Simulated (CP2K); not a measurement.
# NiO2 (R-3m) in CP2K: equation of state

How stiff is NiO2 in PBEsol, and what volume does it want? The cell is scaled to several volumes.

All numbers are computed with CP2K 2026.2; they aren't measurements. Logs are shortened: lines on timing, memory, paths and dates and some standing lists are left out, and cuts for length are marked.

## 1. The structure

Symmetry: R-3m, No. 166, trigonal system. Conventional cell: a = 2.804 Å, b = 2.804 Å, c = 20.923 Å, α = 90.00°, β = 90.00°, γ = 120.00°. Around Ni (site symmetry -3m) lie 6 O at 1.88 Å. O (site symmetry 3m) is surrounded by 3 Ni at 1.88 Å.

The cell comes from a database or a generator and needn't be the stable form of this composition.

## 2. Single point, PBEsol, collinear spin, ferromagnetic start, 15.83 Å³/atom

The input, nio2_eos.inp:

```
&GLOBAL
  PROJECT nio2_eos
  RUN_TYPE ENERGY_FORCE
  PRINT_LEVEL LOW
&END GLOBAL
&FORCE_EVAL
  METHOD QS
  STRESS_TENSOR ANALYTICAL
  &DFT
    BASIS_SET_FILE_NAME BASIS_MOLOPT_UCL
    BASIS_SET_FILE_NAME BASIS_MOLOPT_UZH
    POTENTIAL_FILE_NAME GTH_POTENTIALS
    UKS T
    MULTIPLICITY 3
    &MGRID
      CUTOFF 600
      REL_CUTOFF 60
      NGRIDS 4
    &END MGRID
    &QS
      METHOD GPW
      EPS_DEFAULT 1.0E-10
    &END QS
    &KPOINTS
      SCHEME MONKHORST-PACK 11 11 11
      GAMMA_CENTERED T
      SYMMETRY T
      SYMMETRY_BACKEND SPGLIB
    &END KPOINTS
    &SCF
      SCF_GUESS ATOMIC
      EPS_SCF 1.0E-6
      MAX_SCF 150
      ADDED_MOS 15 17
      CHOLESKY OFF
      EPS_EIGVAL 1.0E-7
      &DIAGONALIZATION ON
        ALGORITHM STANDARD
      &END DIAGONALIZATION
      &MIXING ON
        METHOD PULAY_MIXING
        ALPHA 0.4
        BETA 1.5
        NBUFFER 6
      &END MIXING
      &SMEAR ON
        METHOD FERMI_DIRAC
        ELECTRONIC_TEMPERATURE 580.23
      &END SMEAR
    &END SCF
    &XC
      &XC_FUNCTIONAL
        &PBE
          PARAMETRIZATION PBESOL
        &END PBE
      &END XC_FUNCTIONAL
    &END XC
    &PRINT
      &KPOINTS ON
      &END KPOINTS
      &MULLIKEN ON
      &END MULLIKEN
      &MO ON
        ENERGIES T
        OCCUPATION_NUMBERS T
        &EACH
          QS_SCF 0
        &END EACH
        ADD_LAST NUMERIC
      &END MO
    &END PRINT
  &END DFT
  &SUBSYS
    &CELL
      ABC 7.1597538088 7.1597538088 7.1597538088
      ALPHA_BETA_GAMMA 22.5869878660 22.5869878658 22.5869878662
      PERIODIC XYZ
    &END CELL
    &COORD
      Ni  0.0000000000 0.0000000000 0.0000000000
      O   7.7200679054 1.5417101767 0.9137763273
      O   12.6608510374 2.5283926423 1.4985860363
    &END COORD
    &KIND Ni
      BASIS_SET TZVP-MOLOPT-SR-GTH-q18
      POTENTIAL GTH-PBE-q18
      MAGNETIZATION 1.0
    &END KIND
    &KIND O
      BASIS_SET TZVP-MOLOPT-PBE-GTH-q6
      POTENTIAL GTH-PBE-q6
      POTENTIAL_FILE_NAME POTENTIAL_UZH
    &END KIND
    &PRINT
      &ATOMIC_COORDINATES ON
      &END ATOMIC_COORDINATES
      &CELL ON
      &END CELL
    &END PRINT
  &END SUBSYS
  &PRINT
    &FORCES ON
    &END FORCES
    &STRESS_TENSOR ON
    &END STRESS_TENSOR
  &END PRINT
&END FORCE_EVAL
```

Potentials or basis: GTH_POTENTIALS Ni GTH-PBE-q18; POTENTIAL_UZH O GTH-PBE-q6; TZVP-MOLOPT-SR-GTH, TZVP-MOLOPT-PBE-GTH basis.

The run is started by

```console
$ OMP_NUM_THREADS=1 cp2k.psmp -i nio2_eos.inp -o nio2_eos.out
```

nio2_eos.out:

```text

 CP2K| version string:                                       CP2K version 2026.2
 CP2K| Input file name                                              nio2_eos.inp

 GLOBAL| Force Environment number                                              1
 GLOBAL| Basis set file name                                    BASIS_MOLOPT_UCL
 GLOBAL| Potential file name                                      GTH_POTENTIALS
 GLOBAL| MM Potential file name                                     MM_POTENTIAL
 GLOBAL| Coordinate file name                                      __STD_INPUT__
 GLOBAL| Method name                                                        CP2K
 GLOBAL| Project name                                                   nio2_eos
 GLOBAL| Run type                                                   ENERGY_FORCE
 GLOBAL| FFT library                                                       FFTW3
[... 8 lines left out ...]
 GLOBAL| CPU model name                                                  UNKNOWN

 CELL| Volume [angstrom^3]:                                            47.497068
 CELL| Vector a [angstrom]:       7.160     0.000     0.000   |a| =     7.159754
 CELL| Vector b [angstrom]:       6.611     2.750     0.000   |b| =     7.159754
 CELL| Vector c [angstrom]:       6.611     1.320     2.412   |c| =     7.159754
 CELL| Angle (b,c), alpha [degree]:                                    22.586988
 CELL| Angle (a,c), beta  [degree]:                                    22.586988
 CELL| Angle (a,b), gamma [degree]:                                    22.586988
 CELL| Numerically orthorhombic:                                              NO
 CELL| Periodicity                                                           XYZ

 CELL_REF| Volume [angstrom^3]:                                        47.497068
 CELL_REF| Vector a [angstrom     7.160     0.000     0.000   |a| =     7.159754
 CELL_REF| Vector b [angstrom     6.611     2.750     0.000   |b| =     7.159754
 CELL_REF| Vector c [angstrom     6.611     1.320     2.412   |c| =     7.159754
 CELL_REF| Angle (b,c), alpha [degree]:                                22.586988
 CELL_REF| Angle (a,c), beta  [degree]:                                22.586988
 CELL_REF| Angle (a,b), gamma [degree]:                                22.586988
 CELL_REF| Numerically orthorhombic:                                          NO
 CELL_REF| Periodicity                                                       XYZ
[... 9 lines left out ...]
 TOTAL NUMBERS AND MAXIMUM NUMBERS

  Total number of            - Atomic kinds:                                   2
                             - Atoms:                                          3
                             - Shell sets:                                     3
                             - Shells:                                        25
                             - Primitive Cartesian functions:                 16
                             - Cartesian basis functions:                     77
                             - Spherical basis functions:                     69

  Maximum angular momentum of- Orbital basis functions:                        3
                             - Local part of the GTH pseudopotential:          2
                             - Non-local part of the GTH pseudopotential:      3

 MODULE QUICKSTEP: ATOMIC COORDINATES IN ANGSTROM

   Atom Kind Element         X             Y             Z       Z(eff)     Mass
      1    1 Ni   28      0.000000      0.000000      0.000000  18.0000  58.6934
      2    2 O     8      7.720068      1.541710      0.913776   6.0000  15.9994
      3    2 O     8     12.660851      2.528393      1.498586   6.0000  15.9994

 SCF PARAMETERS         Density guess:                                    ATOMIC
                        --------------------------------------------------------
                        max_scf:                                             150
                        max_scf_history:                                       0
[... 30 lines left out ...]
  Hartree energy:                                              70.68595380779887
  Exchange-correlation energy:                                -23.45632884200448
  Electronic entropic energy:                                  -0.00000003000441
  Fermi energy:                                                 0.03324538526663

  Total energy:                                              -201.00427132848247
  Total energy (extrapolated to T->0):                       -201.00427131348027

 MO| ALPHA EIGENVALUES AND OCCUPATION NUMBERS FOR K POINT 1
 MO|
 MO|  Index      Eigenvalue [a.u.]        Eigenvalue [eV]             Occupation
 MO|      1              -3.903641            -106.223478               1.000000
 MO|      2              -2.312471             -62.925543               1.000000
 MO|      3              -2.312471             -62.925543               1.000000
 MO|      4              -2.302293             -62.648585               1.000000
 MO|      5              -0.703968             -19.155935               1.000000
 MO|      6              -0.618745             -16.836910               1.000000
[... 430 lines left out ...]
 MO|     30               1.317628              35.854486               0.000000
 MO|     31               1.356958              36.924696               0.000000
 MO| Sum:                                                              15.000000
 MO| E(Fermi):            0.033245 a.u.          0.904653 eV
 MO| Band gap:            0.019844 a.u.          0.539986 eV

 MO| ALPHA EIGENVALUES AND OCCUPATION NUMBERS FOR K POINT 7
 MO|
 MO|  Index      Eigenvalue [a.u.]        Eigenvalue [eV]             Occupation
 MO|      1              -3.903495            -106.219491               1.000000
 MO|      2              -2.314377             -62.977393               1.000000
 MO|      3              -2.312940             -62.938300               1.000000
 MO|      4              -2.302031             -62.641443               1.000000
 MO|      5              -0.639466             -17.400748               1.000000
 MO|      6              -0.628678             -17.107201               1.000000
[... 60 lines left out ...]
 MO|     30               1.315650              35.800658               0.000000
 MO|     31               1.356840              36.921498               0.000000
 MO| Sum:                                                              15.000000
 MO| E(Fermi):            0.033245 a.u.          0.904653 eV
 MO| Band gap:            0.019814 a.u.          0.539174 eV

 [... the levels of further k-points ...]

  Integrated spin density:                                          0.0000000000
  Integrated absolute spin density:                                 0.0000000009

 !-----------------------------------------------------------------------------!
                     Mulliken Population Analysis

 #  Atom  Element  Kind  Atomic population (alpha,beta) Net charge  Spin moment
       1     Ni       1         8.797869     8.797869     0.404262    -0.000000
       2     O        2         3.101066     3.101066    -0.202131     0.000000
       3     O        2         3.101066     3.101066    -0.202131     0.000000
 # Total charge and spin       15.000000    15.000000     0.000000     0.000000

 !-----------------------------------------------------------------------------!

 ENERGY| Total FORCE_EVAL ( QS ) energy [hartree]           -201.004270857719916

 FORCES| Atomic forces [hartree/bohr]
 FORCES|   Atom     x               y               z               |f|
 FORCES|      1 -1.06828483E-09 -2.14026946E-10 -1.26220276E-10   1.09680060E-09
 FORCES|      2 -5.03465941E-03 -1.00542886E-03 -5.95920404E-04   5.16853981E-03
 FORCES|      3  5.03466048E-03  1.00542907E-03  5.95920530E-04   5.16854090E-03
 FORCES| Sum    -4.22265434E-12 -1.24537576E-12 -1.38103721E-13
 FORCES| Total atomic force                                       4.40463882E-12

 STRESS| Analytical stress tensor [bar]
 STRESS|                        x                   y                   z
 STRESS|      x       -1.30994953650E+04   3.32211705859E+03   1.96902940096E+03
 STRESS|      y        3.32211705859E+03  -2.90714568916E+04   3.93223478841E+02
 STRESS|      z        1.96902940096E+03   3.93223478841E+02  -2.95018309888E+04
 STRESS| 1/3 Trace                                            -2.38909277484E+04
 STRESS| Determinant                                          -1.07894509892E+13

 STRESS| Eigenvectors and eigenvalues of the analytical stress tensor [bar]
 STRESS|                        1                   2                   3
 STRESS| Eigenvalues  -2.97348963550E+04  -2.97348861533E+04  -1.22030007370E+04
 STRESS|      x           0.017885790726     -0.225422255775      0.974096969039
 STRESS|      y          -0.574554373790      0.795013071391      0.194528886997
 STRESS|      z           0.818270963709      0.563150977020      0.115297905586
```

It took 13 min on 1 thread of Arm Neoverse N1, shared host; peak memory 1.4 GiB.

What came out:

```yaml
Free_energy: -5469.6044 eV
Pressure: -2.4 GPa
Largest_force: 0.266 eV/Å
Net_moment: 0.00 μB per cell
Absolute_moment: 0.00 μB per cell
Mulliken_charges: Ni +0.40; O -0.20 e
```

Caveat: Mulliken charges move with the basis; the potentials were made for another functional, which shifts forces and pressure; the basis of atomic orbitals isn't converged, which shifts pressures, moduli and gaps.

(Part 1 of 2 ends here.)
